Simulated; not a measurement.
Ba2HN (from a published structure, hydrogen sites as listed), relaxed with r2SCAN: 7 runs, each a construction of maximally localised Wannier functions. It is trigonal, R-3m (No. 166); a = 4.008 Å, c = 20.719 Å in the conventional setting, 24.02 Å³ an atom. Ba has 3 N at 2.76 Å and 3 H at 3.03 Å; H has 6 Ba at 3.03 Å; N has 6 Ba at 2.76 Å. Computed at 0 K without zero-point motion; spin polarisation is off.

```
Ba H N
1.0
     2.00378    1.15689    6.90649
    -2.00378    1.15689    6.90649
     0.00000   -2.31377    6.90649
Ba H N
2 1 1
Cartesian
  0.0000 0.0000 4.9536
  0.0000 0.0000 15.7658
  0.0000 0.0000 0.0000
  0.0000 0.0000 10.3597
```

Windows count from the top of the filled bands; a dash means that no such window was set (without an outer window there is no disentanglement).

```
functional  SCF mesh  trial orbitals  functions   mesh  window (eV)  frozen (eV)  Ω total (Å²)  Ω invariant (Å²)  largest spread (Å²)  least projectability  interpolation miss of the model's filled bands (eV, to the nearest computed level)
       PBE     6×6×6   N s, N p, H s          5  6×6×6            –            –         14.02             13.23                 3.00                  0.69                                                                               0.009
       PBE     6×6×6   N s, N p, H s          5  4×4×4            –            –         12.90             12.16                 2.74                  0.69                                                                               0.055
       PBE     6×6×6             N p          3  6×6×6            –            –         11.57             11.50                 3.86                  0.64                                                                               0.009
    r2SCAN     6×6×6   N s, N p, H s          5  6×6×6            –            –         13.91             13.14                 2.99                  0.71                                                                               0.008
    r2SCAN     6×6×6             N p          3  6×6×6            –            –         10.77             10.71                 3.59                  0.67                                                                               0.007
     HSE06     6×6×6   N s, N p, H s          5  6×6×6            –            –         13.92             13.14                 2.99                  0.67                                                                                   –
     HSE06     6×6×6             N p          3  6×6×6            –            –         10.60             10.54                 3.53                  0.67                                                                                   –
```

For N s, N p, H s with PBE the spread goes 12.90 Å² (4×4×4), 14.02 Å² (6×6×6): finite differences on a coarse mesh understate it.

Spin-orbit coupling is left out.

Timing: 7 timed runs behind this (inputs of 4 atoms) took 2.2 s to 9.2 min of wall time each (median 6.3 s), on 4 threads of Arm Neoverse V1. Launch command: `dft run input.yaml --threads 4 --pin off --max-ram 3686MiB --backend cpu --events-out ev --progress --plain --runs-dir out`. The hosts were shared with other jobs. The program was a development build.
